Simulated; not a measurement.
# Polymorphs of BPd3

Computed with an electronic-structure code, DFT PBE, scalar-relativistic, plane waves, PAW. All cells share a 420 eV cutoff and Γ-centred k meshes spaced at most 0.3 Å⁻¹ (0.19 for metals, 2π included).

These are static lattice energies at zero pressure. Only the structures computed here compete, so a lower one can exist. For metals, differences of a few meV/atom aren't resolved. No run is spin-polarised.

```csv
#,started from,space group,atoms,V (Å³/atom),ΔE (meV/atom),gap on mesh (eV)
1,database cell,Pnma (No. 62),16,13.0,0,0.00
2,Li3N type,P6/mmm (No. 191),4,15.8,628,0.00
3,Cu3Au (L1_2) type,Pm-3m (No. 221),4,13.4,687,0.00
4,A15 type,Pm-3n (No. 223),8,13.8,918,0.00
```

The lowest structure: Space group Pnma (No. 62), orthorhombic, a = 5.517 Å, b = 7.697 Å, c = 4.889 Å. Around B lie 6 Pd at 2.16–2.21 Å; around Pd on Wyckoff site c (4 atoms of the primitive cell) lie 2 B at 2.16–2.21 Å; Pd on Wyckoff site d (8 atoms of the primitive cell) is coordinated by 2 B at 2.18–2.19 Å. Its energy against the elements is -0.26 eV/atom. Energies over the elements count from the lowest elemental structures computed at the same level, with no empirical corrections.

Space group Pnma (No. 62). a = 5.517 Å, b = 7.697 Å, c = 4.889 Å, α = 90.00°, β = 90.00°, γ = 90.00°
| atom | site | symmetry | x | y | z |
| --- | --- | --- | --- | --- | --- |
| B | 4c | .m. | 0.8882 | 0.2500 | 0.4340 |
| Pd | 4c | .m. | 0.0400 | 0.2500 | 0.8408 |
| Pd | 8d | 1 | 0.1792 | 0.0722 | 0.3243 |

The second: Space group P6/mmm (No. 191), hexagonal, a = 4.267 Å, c = 4.002 Å. Around B lie 2 Pd at 2.00 Å and 6 Pd at 2.46 Å; Pd on Wyckoff site b (1 atom of the primitive cell) has 2 B at 2.00 Å; around Pd on Wyckoff site c (2 atoms of the primitive cell) lie 3 Pd at 2.46 Å and 3 B at 2.46 Å.

Cost: 8 of the runs behind this took 0.82 s to 4 min of wall time each (median 26 s), on 1 to 8 threads of various Arm Neoverse and Intel Xeon processors (where recorded). Launch command of the longest: `dft run input.yaml --threads 4 --pin off --max-ram 10240MiB --backend cpu --events-out ev --progress --plain --runs-dir out`. Some hosts were shared with other jobs. The program was a development build.
